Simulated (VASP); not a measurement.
Here is a VASP 6.6.1 calculation.

File INCAR:

```
PREC = Accurate ; ENCUT = 520
EDIFF = 1E-6 ; ISMEAR = 0
SIGMA = 0.02 ; LREAL = False
LASPH = True ; NELM = 60
ALGO = Normal ; ISIF = 2
LWAVE = False ; LCHARG = False
MAGMOM = 0 0 0 0 0 0 0 0 0 0 0 0 ; LORBIT = 11
LSORBIT = True ; GGA_COMPAT = False
GGA = CA ; KPAR = 2
```

Contents of KPOINTS:

```
Automatic mesh
0
Gamma
  6 6 6
```

Contents of POSCAR:

```
SnS
1.0
    2.0740000000     -5.7400000000      0.0000000000
    2.0740000000      5.7400000000      0.0000000000
    0.0000000000      0.0000000000      4.1770000000
Sn S
2 2
Direct
    0.1200000000      0.8800000000      0.7500000000
    0.8800000000      0.1200000000      0.2500000000
    0.3490000000      0.6510000000      0.7500000000
    0.6510000000      0.3490000000      0.2500000000
```

Contents of KPOINTS_OPT:

```
path GXSRAZGYX1A1TY,ZT
10
line-mode
reciprocal
 0.0000000000  0.0000000000  0.0000000000  G
 0.2826387658  0.2826387658  0.0000000000  X

 0.2826387658  0.2826387658  0.0000000000  X
 0.0000000000  0.5000000000  0.0000000000  S

 0.0000000000  0.5000000000  0.0000000000  S
 0.0000000000  0.5000000000  0.5000000000  R

 0.0000000000  0.5000000000  0.5000000000  R
 0.2826387658  0.2826387658  0.5000000000  A

 0.2826387658  0.2826387658  0.5000000000  A
 0.0000000000  0.0000000000  0.5000000000  Z

 0.0000000000  0.0000000000  0.5000000000  Z
 0.0000000000  0.0000000000  0.0000000000  G

 0.0000000000  0.0000000000  0.0000000000  G
-0.5000000000  0.5000000000  0.0000000000  Y

-0.5000000000  0.5000000000  0.0000000000  Y
-0.2826387658  0.7173612342  0.0000000000  X1

-0.2826387658  0.7173612342  0.0000000000  X1
-0.2826387658  0.7173612342  0.5000000000  A1

-0.2826387658  0.7173612342  0.5000000000  A1
-0.5000000000  0.5000000000  0.5000000000  T

-0.5000000000  0.5000000000  0.5000000000  T
-0.5000000000  0.5000000000  0.0000000000  Y

 0.0000000000  0.0000000000  0.5000000000  Z
-0.5000000000  0.5000000000  0.5000000000  T
```

Potentials or basis: VASP PAW LDA potentials, release 64 (Sn_d, S).

Run with:

```console
$ cat potpaw_LDA.64/Sn_d/POTCAR potpaw_LDA.64/S/POTCAR > POTCAR
$ mpirun -np 2 vasp_ncl > vasp.out
```

What does it give for the pressure?

-5.8 GPa.

Predict the largest force.

0.564 eV/Å.

Forces in eV/Å, atoms in the order of the input:
```
Sn   0.000 -0.564  0.000
Sn   0.000  0.564  0.000
S    0.000  0.155  0.000
S    0.000 -0.155  0.000
```

Caveat: the cell was measured hot, at 905 K.

Run time: the LDA band structure with spin-orbit coupling behind this (4 atoms in its input) needed 11 min of wall time on 2 MPI ranks of Intel Xeon Platinum 8488C (Sapphire Rapids). The host was shared with other jobs.
